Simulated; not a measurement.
EuSi2Pd2:

```
Eu Pd Si
1.0
    -2.11839    2.11839    4.97638
     2.11839   -2.11839    4.97638
     2.11839    2.11839   -4.97638
Eu Pd Si
1 2 2
Direct
  0.00000 0.00000 0.00000
  0.75000 0.25000 0.50000
  0.25000 0.75000 0.50000
  0.37845 0.37845 0.00000
  0.62155 0.62155 0.00000
```

The cell is a database's computed one.

Alike in all runs: program unnamed; functional PBE; potentials or basis built-in PAW; cutoff 420 eV (not typed: the program's choice for these potentials); k mesh 9 × 9 × 9; occupations fermi-dirac, width 0.05 eV.

The same cell was started in several ways:

```csv
start,free energy over the lowest (meV/atom),net moment (μB),site or absolute moments (μB),gap
"collinear spin, random start of up to 1.5 μB",0.0,6.82,Eu +6.63; Pd +0.01; Si -0.01,none (metal or under the smearing width)
no spin polarisation,1347.1,-,-,none (metal or under the smearing width)
"collinear spin, ferromagnetic start of up to 7 μB",0.0,6.82,Eu +6.63; Pd +0.01; Si -0.01,none (metal or under the smearing width)
```

Allowing spin polarisation gains 1347 meV/atom. A still lower state may exist.

Caveats: without U or exact exchange the f levels are misplaced, which can close gaps and shift moments and volumes; spin-orbit coupling is left out, which moves the levels of the heavy elements (some runs).

Run times: 3 timed runs behind this (PBE single point; inputs of 5 atoms) needed 28 s to 2.2 min of wall time each, on 2 threads of Arm Neoverse V2. Launch command: `dft run input.yaml --threads 2 --pin off --max-ram 5632MiB --backend cpu --events-out ev --progress --plain --runs-dir out`. The hosts were shared, and the program was a development build.
